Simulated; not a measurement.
# CuO (P4/mmm): reference runs

Aim: a first look at CuO with PBE, on the cell as given and on a disturbed one.

Program: an electronic-structure code. These are calculated values, not measurements. Logs are shortened: lines on timing, memory, paths and dates and some standing lists are left out, and cuts for length are marked.

## (1) The structure

It takes space group P4/mmm (No. 123, tetragonal). Conventional cell: a = 4.161 Å, b = 4.161 Å, c = 3.888 Å, α = 90.00°, β = 90.00°, γ = 90.00°. Cu (site symmetry mmm) has 4 O at 1.94 to 2.08 Å as nearest neighbours. Cu (site symmetry 4/mmm) is surrounded by 6 O at 1.94 to 2.08 Å. Around O (site symmetry 4/mmm) lie 6 Cu at 1.94 to 2.08 Å. Around O (site symmetry mmm) lie 4 Cu at 1.94 to 2.08 Å.

Measurements of this composition are mostly on another form, of space group No. 15.

## (2) Single point, PBE

File input.yaml:

```yaml
crystal:
  lattice:
    - [4.160937, 0.0, 0.0]
    - [0.0, 4.160937, 0.0]
    - [0.0, 0.0, 3.887643]
  atoms:
    - { symbol: Cu, position: [0.5, 0.0, 0.5] }
    - { symbol: Cu, position: [0.0, 0.5, 0.5] }
    - { symbol: Cu, position: [0.0, 0.0, 0.0] }
    - { symbol: O, position: [0.0, 0.0, 0.5] }
    - { symbol: O, position: [0.5, 0.0, 0.0] }
    - { symbol: O, position: [0.0, 0.5, 0.0] }
hamiltonian:
  xc: pbe
  pseudopotentials: { kind: paw }
kpoints:
  mp_grid: { grid: [7, 7, 7] }
scf:
  occupations: { method: fermi_dirac, width: 0.05 }
output:
  forces: true
  stress: true
  eigenvalues: true
```

Potentials or basis: built-in PAW.

Started as:

```sh
$ dft run input.yaml --threads 2 --pin off --max-ram 5120MiB --backend cpu --events-out ev --progress --plain --runs-dir out
```

Output:

```text
Warning: RAYON_NUM_THREADS=2 ignored (pool sized by the plan → 2); use --threads N
Engine: dft, x86_64-unknown-linux-gnu
Pseudopotentials: kind: paw
Pseudopotential: Cu, paw, valence charge 19, recommended cutoff 420 eV (normal), Cu.paw
Pseudopotential: O, paw, valence charge 6, recommended cutoff 420 eV (normal), O.paw
Functional definition: PBE
  parameter kappa = 0.804
  parameter beta = 0.06672455060314922
  exchange = pbe_x(kappa = kappa, mu = beta*pi^2/3)
  correlation = pbe_c(beta = beta)
Crystal: 6 atoms, lattice volume = 67.308 Å³
Basis set: ecut = 420 eV, 1309 PW (Γ), exchange–correlation on 60×60×54 points (8 copies of the dense FFT grid, shifted against one another)
Bands: 45, of which v1, the nominal top of the filled ones, is band 38 counted from 1 (37 counted from 0)
Symmetry: 16 space group operations
Space group: P4/mmm (ITA 123), of the structure as read, at distance tolerance 4.1e-5 Å
k-points: 40 of 343
Non-local potential: Cu, projectors of the file, l = 0: 3, l = 1: 2, l = 2: 3, l = 3: 1
Non-local potential: O, projectors of the file, l = 0: 2, l = 1: 2, l = 2: 1
PAW form: soft (Blöchl's): semilocal exchange-correlation on the pseudo side does not see the compensation charge
PAW one-centre angular grid: Cu, 590 points (default); XC on 64 Gauss nodes
PAW one-centre angular grid: O, 110 points (default); XC on 64 Gauss nodes
Initial density: superposition of atomic densities (neutral atoms: chi_scale 0, normalization atom), corrected by the library's trained network
Initial wavefunctions: pseudopotential atomic-orbital guess
Functional: x = pbe(κ = 0.804, μ = 0.2195149727645171), c = pbe(β = 0.06672455060314922)
SCF iter   1: F=—  HF=-21572.179110 eV  |F-HF|=—  |Δ(HF+E_count)|=         —  Δρ=7.13e-3  dr2=2.94e-2  ethr=1.77e-3  ⟨swp⟩=6.1  Hψ=6403  notcnv=0  defer=5
preconditioner: auto → LDOS  [metal: Δε(μ)=0.016 eV  Ē_g=11.036 eV  σ=0.050 eV  W_gap=0.08  n_scr=26 (ndim 8)  ℏωp=32.3 eV  f_vac=0.127  D(μ)=3.55/eV (n_scr^D=30)  β→1.0]
SCF iter   2: F=—  HF=-21572.177682 eV  |F-HF|=—  |Δ(HF+E_count)|=   1.43e-3  Δρ=2.45e-3  dr2=2.02e-3  ethr=3.92e-5  ⟨swp⟩=2.0  Hψ=3042  notcnv=0  defer=65
SCF iter   3: F=—  HF=-21572.178752 eV  |F-HF|=—  |Δ(HF+E_count)|=   1.07e-3  Δρ=3.48e-3  dr2=4.73e-3  ethr=2.69e-6  ⟨swp⟩=2.0  Hψ=3362  notcnv=0  defer=65
SCF iter   4: F=—  HF=-21572.177550 eV  |F-HF|=—  |Δ(HF+E_count)|=   1.20e-3  Δρ=4.28e-4  dr2=1.10e-4  ethr=2.69e-6  ⟨swp⟩=2.0  Hψ=3107  notcnv=0  defer=65
SCF iter   5: F=—  HF=-21572.177550 eV  |F-HF|=—  |Δ(HF+E_count)|=   3.80e-7  Δρ=1.36e-4  dr2=9.66e-6  ethr=1.47e-7  ⟨swp⟩=2.4  Hψ=2494  notcnv=0  defer=65
SCF iter   6: F=—  HF=-21572.177472 eV  |F-HF|=—  |Δ(HF+E_count)|=   7.79e-5  Δρ=3.77e-5  dr2=8.27e-7  ethr=1.29e-8  ⟨swp⟩=2.1  Hψ=2779  notcnv=0  defer=65
SCF iter   7: F=—  HF=-21572.177472 eV  |F-HF|=—  |Δ(HF+E_count)|=   3.33e-8  Δρ=2.22e-5  dr2=2.51e-7  ethr=1.10e-9  ⟨swp⟩=1.2  Hψ=1753  notcnv=0  defer=65
SCF iter   8: F=-21572.177472 eV  HF=-21572.177472 eV  |F-HF|=9.58e-8  |Δ(HF+E_count)|=   1.11e-8  Δρ=1.32e-5  dr2=8.33e-8  ethr=1.33e-10  ⟨swp⟩=8.8  Hψ=6720  notcnv=0
SCF 1 converged in 8 iterations: F = -21572.177472 eV  dr2 = 8.33e-8
SCF converged after 8 iterations
Free energy (F): -21572.177472 eV
Harris-Foulkes:  -21572.177472 eV  (|F-HF|=9.58e-8)
Internal energy: -21572.147176 eV  (E = F + TS)
E sigma→0 (E₀):  -21572.162324 eV
Entropy (-TS):   -0.030296 eV (-5.049 meV/atom)
Fermi energy:    10.034730 eV
--- Per-component energies (eV) ---
  E_band       = -1416.750312
  E_kinetic    = 1411.841403
  E_local      = -16077.891157  (includes V_loc(G=0)·N_el)
  E_nonlocal   = 1322.754172
  E_hartree    = 7005.221272
  E_xc         = -484.137256
  E_vxc        = -621.372740  (∫ρ·V_xc dr)
  E_paw        = -5463.103768  (= ΣΔE_a)
  E_vpaw       = -1462.512780  (= ΣTr[D̂ρ^β])
  E_aug_tail   = 0.008043  (compensation charges beyond the density's cutoff)
  E_ewald      = -9286.839884
  E_smearing   = -0.030296  (= −TS)
  E_closure    = -0.000000  (closes the sum)
  Σ components = -21572.177472   (vs F -21572.177472, Δ=0.00e0)
--- Forces (eV/Å), atoms counted from 1 ---
  atom   1  Cu     0.00000000    -0.00000000    -0.00000000
  atom   2  Cu    -0.00000000     0.00000000     0.00000000
  atom   3  Cu     0.00000000     0.00000000     0.00000000
  atom   4  O     -0.00000000     0.00000000     0.00000000
  atom   5  O      0.00000000    -0.00000000     0.00000000
  atom   6  O      0.00000000     0.00000000     0.00000000
  max |Σ_I F_I| component: 3.54e-28 eV/Å
--- Stress (GPa, compression-positive) ---
        2.092412       0.000000       0.000000
        0.000000       2.092412       0.000000
        0.000000       0.000000       1.076754
  P = ⅓ Tr σ = 1.7539 GPa (17.539 kbar)
--- Band table (eV; the first three rows and the last of 40) ---
  k-point 0: bands = ["-102.5988", "-102.0956", "-102.0946", "-60.0399", "-59.9352", "-59.9352", "-59.6154", "-59.6142", "-59.5304", "-59.5304", "-59.2979", "-59.2979", "-9.8017", "-7.7704", "-7.3428", "4.0932", "4.2440", "4.2440", "6.7369", "6.7369", "6.7958", "7.0632", "7.1514", "7.1522", "7.2281", "7.2281", "7.6971", "7.7191", "7.7766", "8.0038", "8.0038", "8.2487", "8.2820", "8.2820", "8.5104", "8.5592", "8.5592", "8.5674", "8.6586", "11.3186", "16.0924", "17.5369", "18.8005", "18.8005", "21.1385"]
  k-point 1: bands = ["-102.5988", "-102.0956", "-102.0946", "-60.0399", "-59.9351", "-59.9351", "-59.6155", "-59.6143", "-59.5304", "-59.5304", "-59.2979", "-59.2979", "-9.7339", "-7.7790", "-7.3019", "3.8207", "4.2659", "4.2659", "6.1105", "6.1401", "6.2679", "6.2679", "7.0951", "7.1872", "7.5841", "7.5841", "7.7461", "7.7774", "7.7774", "7.8093", "8.2340", "8.2683", "8.3506", "8.3506", "8.5106", "8.8106", "8.9492", "8.9492", "9.0544", "12.0055", "16.4148", "17.9672", "18.5838", "18.5838", "20.3410"]
  k-point 2: bands = ["-102.5988", "-102.0956", "-102.0946", "-60.0399", "-59.9350", "-59.9350", "-59.6156", "-59.6143", "-59.5305", "-59.5305", "-59.2979", "-59.2979", "-9.5684", "-7.8113", "-7.2075", "3.3750", "4.3379", "4.3379", "4.8912", "5.1636", "5.6992", "5.6992", "7.1812", "7.2264", "7.3276", "7.3276", "7.6630", "7.8763", "8.0807", "8.0807", "8.1945", "8.5110", "8.6168", "8.6168", "8.6697", "9.0753", "9.4615", "9.4615", "9.6843", "13.4616", "17.0711", "18.1085", "18.1085", "19.1014", "19.5628"]
  k-point 39: bands = ["-102.5988", "-102.0951", "-102.0951", "-60.0401", "-59.9353", "-59.9353", "-59.6148", "-59.6148", "-59.5357", "-59.5251", "-59.3028", "-59.2931", "-9.1950", "-7.3945", "-7.3567", "2.1826", "2.7518", "2.7602", "4.6961", "4.7697", "4.7736", "4.9883", "5.3206", "7.4495", "7.7375", "7.7874", "7.9619", "8.0225", "8.0254", "8.1848", "8.6247", "8.8338", "8.9728", "9.5694", "10.1174", "11.0472", "11.0962", "11.1541", "11.1814", "12.2836", "16.8741", "18.0963", "18.1718", "19.1213", "19.1387"]
```

It took 1.6 s on 2 threads of Intel Xeon 6975P-C (Granite Rapids), shared host; peak memory 0.43 GiB.

Results:

```yaml
Free_energy: -21572.1775 eV
Pressure: 1.8 GPa
Band_gap_on_the_k_mesh: none (metal or under the smearing width)
```

Stress tensor (GPa, compression positive):
```
2.09 0.00 0.00
0.00 2.09 0.00
0.00 0.00 1.08
```

Levels at points of the mesh, in eV from the Fermi level:
```
           k point  band 35  band 36  band 37  band 38  band 39  band 40  band 41  band 42
(0.00, 0.00, 0.00)    -1.52    -1.48    -1.48    -1.47    -1.38     1.28     6.06     7.50
```

Caveat: the pressure holds a Pulay correction of +0.7 GPa for the finite cutoff; an odd number of electrons without spin polarisation forces a metal; a magnetic or distorted state may lie lower; the run has no spin polarisation; semilocal functionals often make such compounds metallic where correlation or magnetic order opens a gap, which also shifts bond lengths. With open d or f shells a metallic result of PBE can be an artefact of self-interaction; +U or a hybrid may open a gap.

## (3) Single point, PBE (atoms moved at random, drawn with an rms of 0.05 Å)

File input.yaml:

```yaml
crystal:
  lattice:
    - [4.160937, 0.0, 0.0]
    - [0.0, 4.160937, 0.0]
    - [0.0, 0.0, 3.887643]
  atoms:
    - { symbol: Cu, position: [0.50463, 0.005465, 0.489061] }
    - { symbol: Cu, position: [-0.001276, 0.499507, 0.493658] }
    - { symbol: Cu, position: [0.01083, -0.004423, 8.4e-05] }
    - { symbol: O, position: [0.003459, -0.005174, 0.502268] }
    - { symbol: O, position: [0.504477, -0.006395, -0.000721] }
    - { symbol: O, position: [1.7e-05, 0.495809, 0.009119] }
hamiltonian:
  xc: pbe
  pseudopotentials: { kind: paw }
kpoints:
  mp_grid: { grid: [7, 7, 7] }
scf:
  occupations: { method: fermi_dirac, width: 0.05 }
output:
  forces: true
  stress: true
  eigenvalues: true
```

Potentials or basis: built-in PAW.

Started as:

```sh
$ dft run input.yaml --threads 2 --pin off --max-ram 5120MiB --backend cpu --events-out ev --progress --plain --runs-dir out
```

Output:

```text
Warning: RAYON_NUM_THREADS=2 ignored (pool sized by the plan → 2); use --threads N
Engine: dft, x86_64-unknown-linux-gnu
Pseudopotentials: kind: paw
Pseudopotential: Cu, paw, valence charge 19, recommended cutoff 420 eV (normal), Cu.paw
Pseudopotential: O, paw, valence charge 6, recommended cutoff 420 eV (normal), O.paw
Functional definition: PBE
  parameter kappa = 0.804
  parameter beta = 0.06672455060314922
  exchange = pbe_x(kappa = kappa, mu = beta*pi^2/3)
  correlation = pbe_c(beta = beta)
Crystal: 6 atoms, lattice volume = 67.308 Å³
Basis set: ecut = 420 eV, 1309 PW (Γ), exchange–correlation on 60×60×54 points (8 copies of the dense FFT grid, shifted against one another)
[... 43 lines left out ...]
  E_closure    = -0.000000  (closes the sum)
  Σ components = -21572.138416   (vs F -21572.138416, Δ=0.00e0)
--- Forces (eV/Å), atoms counted from 1 ---
  atom   1  Cu     0.01480932    -0.02947094     0.54599399
  atom   2  Cu    -0.01147461    -0.14101587     0.76481209
  atom   3  Cu    -0.18517211     0.01067343     0.00732674
  atom   4  O      0.03202099     0.10537269    -0.12071185
  atom   5  O      0.09858364     0.05865436    -0.44560185
  atom   6  O      0.05123793    -0.00422101    -0.75182127
  max |Σ_I F_I| component: 7.33e-6 eV/Å
--- Stress (GPa, compression-positive) ---
        2.189872       0.008868       0.004349
        0.008868       2.176828       0.085328
        0.004349       0.085328       1.976662
  P = ⅓ Tr σ = 2.1145 GPa (21.145 kbar)
--- Band table (eV; the first three rows and the last of 172) ---
  k-point 0: bands = ["-102.5964", "-102.1048", "-102.0944", "-60.0371", "-59.9344", "-59.9319", "-59.6290", "-59.6165", "-59.5379", "-59.5279", "-59.3051", "-59.2969", "-9.7954", "-7.7794", "-7.3550", "4.0961", "4.2420", "4.2468", "6.6528", "6.6806", "6.7798", "7.0158", "7.0546", "7.2198", "7.2506", "7.2748", "7.7256", "7.7471", "7.7699", "7.9550", "7.9986", "8.2448", "8.2782", "8.2936", "8.5071", "8.5294", "8.6237", "8.6357", "8.6974", "11.3181", "16.0890", "17.5198", "18.8058", "18.8096", "21.1096"]
  k-point 1: bands = ["-102.5964", "-102.1048", "-102.0944", "-60.0371", "-59.9343", "-59.9319", "-59.6291", "-59.6165", "-59.5380", "-59.5280", "-59.3051", "-59.2969", "-9.7275", "-7.7884", "-7.3143", "3.8234", "4.2639", "4.2693", "6.0664", "6.1019", "6.2522", "6.2776", "7.0925", "7.1863", "7.5595", "7.5795", "7.7068", "7.7137", "7.8133", "7.8590", "8.2369", "8.2822", "8.3580", "8.3758", "8.5094", "8.8088", "8.9415", "8.9743", "9.1012", "12.0043", "16.4111", "17.9440", "18.5898", "18.5976", "20.3396"]
  k-point 2: bands = ["-102.5964", "-102.1048", "-102.0944", "-60.0371", "-59.9343", "-59.9318", "-59.6291", "-59.6166", "-59.5380", "-59.5280", "-59.3051", "-59.2969", "-9.5613", "-7.8218", "-7.2203", "3.3778", "4.3361", "4.3410", "4.8825", "5.1491", "5.6849", "5.6925", "7.1721", "7.2209", "7.2970", "7.3215", "7.6714", "7.8749", "8.0672", "8.0775", "8.2122", "8.5102", "8.6181", "8.6301", "8.6807", "9.0869", "9.4540", "9.4712", "9.7028", "13.4557", "17.0657", "18.1134", "18.1183", "19.0716", "19.5765"]
  k-point 171: bands = ["-102.5964", "-102.1048", "-102.0945", "-60.0371", "-59.9343", "-59.9319", "-59.6290", "-59.6166", "-59.5385", "-59.5275", "-59.3058", "-59.2965", "-9.5099", "-7.6200", "-7.5221", "3.4899", "3.7517", "4.1492", "4.8573", "5.4374", "5.7851", "6.1499", "6.2705", "7.3465", "7.3795", "7.7451", "7.8300", "7.9231", "8.0109", "8.1035", "8.1552", "8.3392", "8.5687", "8.8339", "8.9494", "9.1113", "9.2177", "9.8514", "9.9501", "13.7295", "14.8319", "17.6594", "18.7533", "20.7477", "21.3678"]
```

Run time: 12 s. Hardware: 2 threads of Intel Xeon 6975P-C (Granite Rapids), shared host; peak memory 0.66 GiB.

What came out:

```yaml
Free_energy: -21572.1384 eV
Pressure: 2.1 GPa
Largest_force: 0.778 eV/Å
Band_gap_on_the_k_mesh: none (metal or under the smearing width)
```

Forces in eV/Å, atoms in the order of the input:
```
Cu   0.015 -0.029  0.546
Cu  -0.011 -0.141  0.765
Cu  -0.185  0.011  0.007
O    0.032  0.105 -0.121
O    0.099  0.059 -0.446
O    0.051 -0.004 -0.752
```

Caveat: the pressure holds a Pulay correction of +0.7 GPa for the finite cutoff; an odd number of electrons without spin polarisation forces a metal; a magnetic or distorted state may lie lower; the run has no spin polarisation; semilocal functionals often make such compounds metallic where correlation or magnetic order opens a gap, which also shifts bond lengths.
